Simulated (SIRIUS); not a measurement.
# AlP (F-43m) in SIRIUS: settings compared

Aim: see how the results for AlP move with the level of theory and the settings. Levels: BLYP, PBE. Tasks: equation of state, band structure.

Program: SIRIUS 7.12.0. These are calculated values, not measurements. Logs are shortened: lines on timing, memory, paths and dates and some standing lists are left out, and cuts for length are marked. The log counts tension as positive stress, the text compression.

**Measured values to compare with.**

A printed reference work, data compilation reports, for a bulk crystal of AlP at 4.2 K: band gap 2.505 eV (indirect).

The runs below are set against these values where they give the same quantity.

## (1) The crystal as given

It takes space group F-43m (No. 216, cubic). The conventional cell has a = 5.451 Å, b = 5.451 Å, c = 5.451 Å, α = 90.00°, β = 90.00°, γ = 90.00°. Around P (site symmetry -43m) lie 4 Al at 2.36 Å. Al (site symmetry -43m) is surrounded by 4 P at 2.36 Å.

## (2) Equation of state, BLYP, 19.03 Å³/atom (volume scaled by 0.94)

Input file sirius.json:

```json
{
  "control": {
    "processing_unit": "cpu",
    "std_evp_solver_name": "lapack",
    "gen_evp_solver_name": "lapack",
    "verbosity": 2,
    "print_forces": false,
    "ortho_rf": true,
    "use_second_variation": true,
    "rmt_max": 3.0,
    "num_bands_to_print": 19,
    "save_wf": true
  },
  "parameters": {
    "electronic_structure_method": "full_potential_lapwlo",
    "xc_functionals": ["XC_GGA_X_B88", "XC_GGA_C_LYP"],
    "core_relativity": "dirac",
    "valence_relativity": "iora",
    "num_fv_states": 19,
    "smearing": "fermi_dirac",
    "smearing_width": 0.0018374661,
    "pw_cutoff": 20,
    "gk_cutoff": 3.63,
    "lmax_apw": 10,
    "lmax_rho": 8,
    "lmax_pot": 8,
    "num_mag_dims": 0,
    "auto_rmt": 0,
    "ngridk": [8, 8, 8],
    "shiftk": [0, 0, 0],
    "num_dft_iter": 80,
    "energy_tol": 1e-07,
    "density_tol": 1e-05,
    "use_symmetry": true
  },
  "settings": {"tol_ne": 1e-10},
  "iterative_solver": {"type": "exact"},
  "mixer": {"type": "anderson", "beta": 0.5, "max_history": 8},
  "unit_cell": {
    "lattice_vectors": [[0.0, 5.0453078558, 5.0453078558], [5.0453078558, 0.0, 5.0453078558], [5.0453078558, 5.0453078558, 0.0]],
    "atom_types": ["Al", "P"],
    "atom_files": {"Al": "Al.json", "P": "P.json"},
    "atoms": {"Al": [[0.0, 0.0, 0.0]], "P": [[0.75, 0.75, 0.75]]}
  }
}
```

Input file Al.json:

```json
{
  "name": "aluminium",
  "symbol": "Al",
  "number": 13,
  "mass": 26.9815386,
  "rmin": 1e-06,
  "rmt": 2.15,
  "nrmt": 800,
  "rinf": 20.43,
  "core": "1s",
  "valence": [
    {"basis": [{"enu": -0.01, "dme": 0, "n": 0, "auto": 0}, {"enu": -0.01, "dme": 1, "n": 0, "auto": 0}]},
    {"l": 0, "n": 1, "basis": [{"enu": 0.0473, "dme": 0, "n": 0, "auto": 0}]},
    {"l": 1, "n": 2, "basis": [{"enu": 0.09, "dme": 0, "n": 0, "auto": 0}]},
    {"l": 2, "n": 3, "basis": [{"enu": 0.09, "dme": 0, "n": 0, "auto": 0}]},
    {"l": 3, "n": 4, "basis": [{"enu": 0.09, "dme": 0, "n": 0, "auto": 0}]}
  ],
  "lo": [
    {
      "l": 0,
      "basis": [{"enu": 0.0473, "dme": 0, "n": 0, "auto": 0}, {"enu": 0.0473, "dme": 1, "n": 0, "auto": 0}]
    },
    {
      "l": 0,
      "basis": [{"enu": -3.755, "dme": 0, "n": 2, "auto": 1}, {"enu": -3.755, "dme": 1, "n": 2, "auto": 1}]
    },
    {
      "l": 0,
      "basis": [{"enu": -3.755, "dme": 1, "n": 2, "auto": 1}, {"enu": 0.0473, "dme": 0, "n": 0, "auto": 0}]
    },
    {
      "l": 0,
      "basis": [{"enu": 0.0473, "dme": 0, "n": 0, "auto": 0}, {"enu": 3.5087, "dme": 0, "n": 0, "auto": 0}]
    },
    {"l": 1, "basis": [{"enu": 0.09, "dme": 0, "n": 0, "auto": 0}, {"enu": 0.09, "dme": 1, "n": 0, "auto": 0}]},
    {
      "l": 1,
      "basis": [{"enu": -2.3697, "dme": 0, "n": 2, "auto": 1}, {"enu": -2.3697, "dme": 1, "n": 2, "auto": 1}]
    },
    {
      "l": 1,
      "basis": [{"enu": -2.3697, "dme": 1, "n": 2, "auto": 1}, {"enu": 0.09, "dme": 0, "n": 0, "auto": 0}]
    },
    {"l": 1, "basis": [{"enu": 0.09, "dme": 0, "n": 0, "auto": 0}, {"enu": 4.0705, "dme": 0, "n": 0, "auto": 0}]},
    {"l": 2, "basis": [{"enu": 0.09, "dme": 0, "n": 0, "auto": 0}, {"enu": 0.09, "dme": 1, "n": 0, "auto": 0}]},
    {"l": 2, "basis": [{"enu": 0.09, "dme": 1, "n": 0, "auto": 0}, {"enu": 0.09, "dme": 2, "n": 0, "auto": 0}]},
    {"l": 2, "basis": [{"enu": 0.09, "dme": 0, "n": 0, "auto": 0}, {"enu": 3.4648, "dme": 0, "n": 0, "auto": 0}]},
    {"l": 3, "basis": [{"enu": 0.09, "dme": 0, "n": 0, "auto": 0}, {"enu": 0.09, "dme": 1, "n": 0, "auto": 0}]}
  ],
  "free_atom": [... radial grid and density of the free atom, the start of the SCF ...]
}
```

Input file P.json:

```json
{
  "name": "phosphorus",
  "symbol": "P",
  "number": 15,
  "mass": 30.973762,
  "rmin": 1e-06,
  "rmt": 2.15,
  "nrmt": 800,
  "rinf": 15.16,
  "core": "1s",
  "valence": [
    {"basis": [{"enu": -0.01, "dme": 0, "n": 0, "auto": 0}, {"enu": -0.01, "dme": 1, "n": 0, "auto": 0}]},
    {"l": 0, "n": 1, "basis": [{"enu": -0.0145, "dme": 0, "n": 0, "auto": 0}]},
    {"l": 1, "n": 2, "basis": [{"enu": 0.09, "dme": 0, "n": 0, "auto": 0}]},
    {"l": 2, "n": 3, "basis": [{"enu": 0.09, "dme": 0, "n": 0, "auto": 0}]},
    {"l": 3, "n": 4, "basis": [{"enu": 0.09, "dme": 0, "n": 0, "auto": 0}]}
  ],
  "lo": [
    {
      "l": 0,
      "basis": [{"enu": -0.0145, "dme": 0, "n": 0, "auto": 0}, {"enu": -0.0145, "dme": 1, "n": 0, "auto": 0}]
    },
    {
      "l": 0,
      "basis": [{"enu": -0.0145, "dme": 1, "n": 0, "auto": 0}, {"enu": -0.0145, "dme": 2, "n": 0, "auto": 0}]
    },
    {
      "l": 0,
      "basis": [{"enu": -6.0606, "dme": 0, "n": 2, "auto": 1}, {"enu": -6.0606, "dme": 1, "n": 2, "auto": 1}]
    },
    {
      "l": 0,
      "basis": [{"enu": -0.0145, "dme": 0, "n": 0, "auto": 0}, {"enu": 2.5815, "dme": 0, "n": 0, "auto": 0}]
    },
    {"l": 1, "basis": [{"enu": 0.09, "dme": 0, "n": 0, "auto": 0}, {"enu": 0.09, "dme": 1, "n": 0, "auto": 0}]},
    {
      "l": 1,
      "basis": [{"enu": -4.2788, "dme": 0, "n": 2, "auto": 1}, {"enu": -4.2788, "dme": 1, "n": 2, "auto": 1}]
    },
    {
      "l": 1,
      "basis": [{"enu": -4.2788, "dme": 1, "n": 2, "auto": 1}, {"enu": 0.09, "dme": 0, "n": 0, "auto": 0}]
    },
    {"l": 1, "basis": [{"enu": 0.09, "dme": 0, "n": 0, "auto": 0}, {"enu": 4.0705, "dme": 0, "n": 0, "auto": 0}]},
    {"l": 2, "basis": [{"enu": 0.09, "dme": 0, "n": 0, "auto": 0}, {"enu": 0.09, "dme": 1, "n": 0, "auto": 0}]},
    {"l": 2, "basis": [{"enu": 0.09, "dme": 1, "n": 0, "auto": 0}, {"enu": 0.09, "dme": 2, "n": 0, "auto": 0}]},
    {"l": 2, "basis": [{"enu": 0.09, "dme": 0, "n": 0, "auto": 0}, {"enu": 3.4648, "dme": 0, "n": 0, "auto": 0}]},
    {"l": 3, "basis": [{"enu": 0.09, "dme": 0, "n": 0, "auto": 0}, {"enu": 0.09, "dme": 1, "n": 0, "auto": 0}]}
  ],
  "free_atom": [... radial grid and density of the free atom, the start of the SCF ...]
}
```

Input file sirius_start.json:

```json
{
  "control": {
    "processing_unit": "cpu",
    "std_evp_solver_name": "lapack",
    "gen_evp_solver_name": "lapack",
    "verbosity": 1,
    "print_forces": false,
    "ortho_rf": true,
    "use_second_variation": true,
    "rmt_max": 3.0,
    "num_bands_to_print": 19,
    "save_wf": false
  },
  "parameters": {
    "electronic_structure_method": "full_potential_lapwlo",
    "xc_functionals": ["XC_LDA_X", "XC_LDA_C_PW"],
    "core_relativity": "dirac",
    "valence_relativity": "iora",
    "num_fv_states": 19,
    "smearing": "fermi_dirac",
    "smearing_width": 0.0055123983,
    "pw_cutoff": 20,
    "gk_cutoff": 2.9,
    "lmax_apw": 10,
    "lmax_rho": 8,
    "lmax_pot": 8,
    "num_mag_dims": 0,
    "auto_rmt": 0,
    "ngridk": [3, 3, 3],
    "shiftk": [0, 0, 0],
    "num_dft_iter": 30,
    "energy_tol": 0.01,
    "density_tol": 0.05,
    "use_symmetry": true
  },
  "settings": {"tol_ne": 1e-10},
  "iterative_solver": {"type": "exact"},
  "mixer": {"type": "anderson", "beta": 0.5, "max_history": 8},
  "unit_cell": {
    "lattice_vectors": [[0.0, 5.0453078558, 5.0453078558], [5.0453078558, 0.0, 5.0453078558], [5.0453078558, 5.0453078558, 0.0]],
    "atom_types": ["Al", "P"],
    "atom_files": {"Al": "Al.json", "P": "P.json"},
    "atoms": {"Al": [[0.0, 0.0, 0.0]], "P": [[0.75, 0.75, 0.75]]}
  }
}
```

Potentials or basis: all-electron FP-LAPW, apw+lo standard.

Run with:

```console
$ OMP_NUM_THREADS=1 sirius.scf --input=sirius_start.json --output=start.json
$ OMP_NUM_THREADS=1 sirius.scf --input=sirius.json --output=output.json --task=1
```

Standard output:

```text
[info] SIRIUS version : 7.12.0
[info] number of MPI ranks           : 1
[info] MPI grid                      : 1 1
[info] maximum number of OMP threads : 1
[fft] FFT context for density and potential
[fft] =====================================
[fft]   plane wave cutoff                     : 20
[fft]   grid size                             : 48 48 48   total : 110592
[fft]   grid limits                           : -23 24   -23 24   -23 24
[fft]   number of G-vectors within the cutoff : 34621
[fft]   number of G-shells                    : 930
[fft] FFT context for coarse grid
[fft] =====================================
[fft]   plane wave cutoff                     : 7.26
[fft]   grid size                             : 20 20 20   total : 8000
[fft]   grid limits                           : -9 10   -9 10   -9 10
[fft]   number of G-vectors within the cutoff : 1639
[fft]   number of G-shells                    : 65
[unit cell] lattice vectors
[unit cell]   a1 :       0.0000000000      5.0453078558      5.0453078558
[unit cell]   a2 :       5.0453078558      0.0000000000      5.0453078558
[unit cell]   a3 :       5.0453078558      5.0453078558      0.0000000000
[unit cell] reciprocal lattice vectors
[unit cell]   b1 :      -0.6226761069      0.6226761069      0.6226761069
[unit cell]   b2 :       0.6226761069     -0.6226761069      0.6226761069
[unit cell]   b3 :       0.6226761069      0.6226761069     -0.6226761069
[unit cell] unit cell volume :       256.85794844 [a.u.^3]
[unit cell] 1/sqrt(omega)    :         0.06239553
[unit cell] MT volume        :        83.25953570 (32.41%)
[unit cell] IT volume        :       173.59841274 (67.59%)
[unit cell] number of atom types : 2
[unit cell] type id : 0 symbol : Al mt_radius :   2.150000 num_atoms : 1
[unit cell] type id : 1 symbol :  P mt_radius :   2.150000 num_atoms : 1
[unit cell] total number of atoms : 2
[unit cell] number of symmetry classes : 2
[unit cell] atom id  type id  class id             position                      vector_field
[... 337 lines left out ...]
[diagonalize] ik:    2   -5.936179   -4.123474   -4.123473   -4.123473   -3.579361   -2.170078   -2.170065   -2.170065   -0.223585    0.066919    0.168985    0.168985    0.321468    0.382590    0.382590    0.461323    0.499517    0.499517    0.588366
[diagonalize] ik:    3   -5.936179   -4.123473   -4.123473   -4.123473   -3.579360   -2.170080   -2.170065   -2.170065   -0.197807    0.003448    0.160055    0.160055    0.307003    0.374599    0.374599    0.506506    0.553031    0.553031    0.601320
[diagonalize] ik:    4   -5.936179   -4.123473   -4.123473   -4.123473   -3.579360   -2.170084   -2.170067   -2.170067   -0.182969   -0.024460    0.156817    0.156817    0.301867    0.368926    0.368926    0.509302    0.618079    0.618079    0.648277
[diagonalize] ...
[diagonalize] ik:   24   -5.936179   -4.123473   -4.123473   -4.123472   -3.579360   -2.170078   -2.170073   -2.170071   -0.174566    0.012464    0.090227    0.109828    0.302803    0.336786    0.451111    0.535208    0.578862    0.643225    0.693385
[diagonalize] ik:   25   -5.936179   -4.123474   -4.123473   -4.123472   -3.579360   -2.170082   -2.170076   -2.170069   -0.160116   -0.001454    0.064038    0.103438    0.317451    0.387968    0.437118    0.507412    0.554040    0.644089    0.687793
[diagonalize] ik:   26   -5.936179   -4.123473   -4.123473   -4.123472   -3.579360   -2.170078   -2.170076   -2.170066   -0.165138    0.003949    0.058095    0.115922    0.334922    0.403455    0.426806    0.489986    0.536294    0.583502    0.752559
[diagonalize] ik:   27   -5.936179   -4.123473   -4.123473   -4.123472   -3.579360   -2.170081   -2.170074   -2.170070   -0.155470   -0.009047    0.084402    0.090326    0.289673    0.324338    0.519471    0.532093    0.620299    0.636466    0.695979
[diagonalize] ik:   28   -5.936179   -4.123473   -4.123473   -4.123472   -3.579360   -2.170079   -2.170078   -2.170069   -0.154438   -0.000066    0.064060    0.078463    0.352371    0.417612    0.418430    0.433578    0.622810    0.636652    0.699605
[generate_core_charge_density] atom class : 0
[generate_core_charge_density]   n,l,k : 1 0 1  energy :         -55.19100890
[generate_core_charge_density] atom class : 1
[generate_core_charge_density]   n,l,k : 1 0 1  energy :         -76.18746972
[find] Total energy                   :    -585.23775918 (Ha),   -1170.47551837 (Ry)
[find] iteration : 1, RMS (target) : 8.3890e-02 (1.0000e-05) , energy difference (target) : -3.2363e-05 (1.0000e-07)
[find] Total energy                   :    -585.23774225 (Ha),   -1170.47548451 (Ry)
[find] iteration : 2, RMS (target) : 7.9319e-03 (1.0000e-05) , energy difference (target) : 1.6931e-05 (1.0000e-07)
[find] Total energy                   :    -585.23774630 (Ha),   -1170.47549261 (Ry)
[find] iteration : 3, RMS (target) : 5.9056e-04 (1.0000e-05) , energy difference (target) : -4.0503e-06 (1.0000e-07)
[find] Total energy                   :    -585.23774583 (Ha),   -1170.47549166 (Ry)
[find] iteration : 4, RMS (target) : 1.9462e-04 (1.0000e-05) , energy difference (target) : 4.7376e-07 (1.0000e-07)
[... 13 lines left out ...]
[find] valence_eval_sum               :     -56.57153980
[find] core_eval_sum                  :    -262.69352308
[find] kinetic energy                 :     587.14259938
[find] enuc                           :    -704.13522168
[find] <rho|V^{XC}>                   :     -54.31936192
[find] <rho|E^{XC}>                   :     -42.20098737
[find] <mag|B^{XC}>                   :       0.00000000
[find] <rho|V^{H}>                    :    -852.08830034
[find] smearing (-TS)                 :      -0.00000000
[find] SCF correction                 :       0.00001381
[find] Total energy                   :    -585.23774603 (Ha),   -1170.47549206 (Ry)
[find] Free energy (E-TS)             :    -585.23774603 (Ha),   -1170.47549206 (Ry)
[find] band gap (eV)                  :       1.71329729
[find] Efermi                         :       0.21931585
[find] iteration : 6, RMS (target) : 1.4611e-06 (1.0000e-05) , energy difference (target) : -6.6689e-10 (1.0000e-07)
[find] converged after 7 SCF iterations!
[find] Charges and magnetic moments
[find] --------------------------------------------------------------------------------
[find] atom      charge    core leakage
[find] --------------------------------------------------------------------------------
[find]    0   11.264399    0.000000e+00
[find]    1   13.443339    0.000000e+00
[find] total core leakage    : 0.00000000e+00
[find] interstitial charge   : 3.292262
[find] total charge          : 28.000000
[find] Energy
[find] --------------------------------------------------------------------------------
[find] valence_eval_sum               :     -56.57153980
[find] core_eval_sum                  :    -262.69352308
[find] kinetic energy                 :     587.14259938
[find] enuc                           :    -704.13522168
[find] <rho|V^{XC}>                   :     -54.31936192
[find] <rho|E^{XC}>                   :     -42.20098737
[find] <mag|B^{XC}>                   :       0.00000000
[find] <rho|V^{H}>                    :    -852.08830034
[find] smearing (-TS)                 :      -0.00000000
[find] SCF correction                 :       0.00001381
[find] Total energy                   :    -585.23774603 (Ha),   -1170.47549206 (Ry)
[find] Free energy (E-TS)             :    -585.23774603 (Ha),   -1170.47549206 (Ry)
[find] band gap (eV)                  :       1.71329729
[find] Efermi                         :       0.21931585
```

It took 27 s on 1 thread of Arm Neoverse V2, shared host; peak memory 0.4 GiB.

What came out:

| Property | Result |
| --- | --- |
| Free energy | -15925.1304 eV |
| Band gap on the k mesh | 1.71 eV, indirect (least direct gap 3.90 eV) |
| All electrons inside the program's atomic spheres | P 13.44; Al 11.26 (radii Al 2.15, P 2.15 bohr) |

(Continued in part 2 of 4.)
